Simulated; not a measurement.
**Ni: no result**

Ni is taken as an experimental structure (space group Fm-3m), 1 atom in the cell. The computed pressure is over 10 GPa in size, so the cell is far from the computed equilibrium volume. Source: COD entry 2102281, which need not be the ambient phase.

These are results of DFT, r2SCAN, PAW, plane waves, scalar-relativistic in a development build ahead of 0.2.0, not measurements.

```yaml
crystal:
  lattice:
    - [0.0, 1.77565, 1.77565]
    - [1.77565, 0.0, 1.77565]
    - [1.77565, 1.77565, 0.0]
  atoms:
    - { symbol: Ni, position: [0.0, 0.0, 0.0] }
hamiltonian:
  xc: r2scan
  pseudopotentials: { kind: paw }
basis:
  ecutwfc: 500
kpoints:
  mp_grid: { grid: [13, 13, 13] }
scf:
  occupations: { method: fermi_dirac, width: 0.1 }
  lower_state_search: "off"
  algorithm: density_mixing
  max_iter: 70
  mixing: { algorithm: anderson, ndim: 1, beta: 1.0, preconditioner: kerker }
output:
  forces: true
  stress: true
```

The starting density is a sum of atomic densities corrected by a trained network, so it is already close to self-consistency.

Spin is off, though the compound may be magnetic.

Launched as:
```sh
dft run input.yaml --threads 2 --pin off --max-ram 5120MiB --backend cpu --events-out ev --progress --plain --runs-dir out
```

Time: 16 s on 2 threads of Arm Neoverse V1 (shared host), peak memory 0.23 GiB.

```json
{"iteration": "1", "Harris–Foulkes energy + 5846 (eV)": "0.8727", "largest residual (eV)": "2.79e-02"}
{"iteration": "2", "Harris–Foulkes energy + 5846 (eV)": "0.8218", "largest residual (eV)": "1.05e-02"}
{"iteration": "3", "Harris–Foulkes energy + 5846 (eV)": "0.8040", "largest residual (eV)": "8.01e-02"}
{"iteration": "4", "Harris–Foulkes energy + 5846 (eV)": "0.7222", "largest residual (eV)": "4.17e-01"}
{"iteration": "5", "Harris–Foulkes energy + 5846 (eV)": "0.3198", "largest residual (eV)": "2.03e+00"}
{"iteration": "6", "Harris–Foulkes energy + 5846 (eV)": "-1.6326", "largest residual (eV)": "9.27e+00"}
{"iteration": "7", "Harris–Foulkes energy + 5846 (eV)": "-10.2646", "largest residual (eV)": "4.09e+01"}
{"iteration": "12", "Harris–Foulkes energy + 5846 (eV)": "-314.8431", "largest residual (eV)": "4.89e+02"}
{"iteration": "14", "Harris–Foulkes energy + 5846 (eV)": "-321.7094", "largest residual (eV)": "4.76e+02"}
{"iteration": "20", "Harris–Foulkes energy + 5846 (eV)": "-318.3075", "largest residual (eV)": "4.72e+02"}
{"iteration": "26", "Harris–Foulkes energy + 5846 (eV)": "-318.2896", "largest residual (eV)": "4.72e+02"}
{"iteration": "32", "Harris–Foulkes energy + 5846 (eV)": "-318.2911", "largest residual (eV)": "4.72e+02"}
{"iteration": "39", "Harris–Foulkes energy + 5846 (eV)": "-356.9888", "largest residual (eV)": "4.72e+02"}
{"iteration": "45", "Harris–Foulkes energy + 5846 (eV)": "-356.9893", "largest residual (eV)": "4.72e+02"}
{"iteration": "51", "Harris–Foulkes energy + 5846 (eV)": "-356.9878", "largest residual (eV)": "4.72e+02"}
{"iteration": "57", "Harris–Foulkes energy + 5846 (eV)": "-356.9872", "largest residual (eV)": "4.72e+02"}
{"iteration": "64", "Harris–Foulkes energy + 5846 (eV)": "-318.2895", "largest residual (eV)": "4.72e+02"}
{"iteration": "66", "Harris–Foulkes energy + 5846 (eV)": "-318.2895", "largest residual (eV)": "4.72e+02"}
{"iteration": "67", "Harris–Foulkes energy + 5846 (eV)": "-356.9911", "largest residual (eV)": "4.72e+02"}
{"iteration": "68", "Harris–Foulkes energy + 5846 (eV)": "-318.2902", "largest residual (eV)": "4.72e+02"}
{"iteration": "69", "Harris–Foulkes energy + 5846 (eV)": "-356.9875", "largest residual (eV)": "4.72e+02"}
{"iteration": "70", "Harris–Foulkes energy + 5846 (eV)": "-318.2911", "largest residual (eV)": "4.72e+02"}
```

The run ends with: did not converge after 70 iterations: dr2 = 4.72e2 (threshold 1.00e-7), under the density mixer `anderson` [...]

Problem. Diagnose the failure and say what to change.

Solution. The run falls into a cycle of 2 steps and the residual stays around 5e+02 eV: the energy estimate swings by 39 eV, as each step overshoots and the next one undoes it. The setting at fault is “linear mixing, β 1.0, Kerker”: with the default settings (MSR1 mixing, preconditioner none) the same cell converges in 8 iterations, with no gap on the k-mesh. Simple mixing is stable only while β stays under 2 divided by the largest eigenvalue of the (preconditioned) dielectric matrix; here it overshoots. Changes that cure it: mixing history raised to 8 (8 iterations); β lowered to 0.25 (26 iterations); a switch to direct minimisation allowed after 20 iterations, with a limit of 70 (27 iterations). No help: preconditioner removed (cycles, last residual 2e+03 eV).
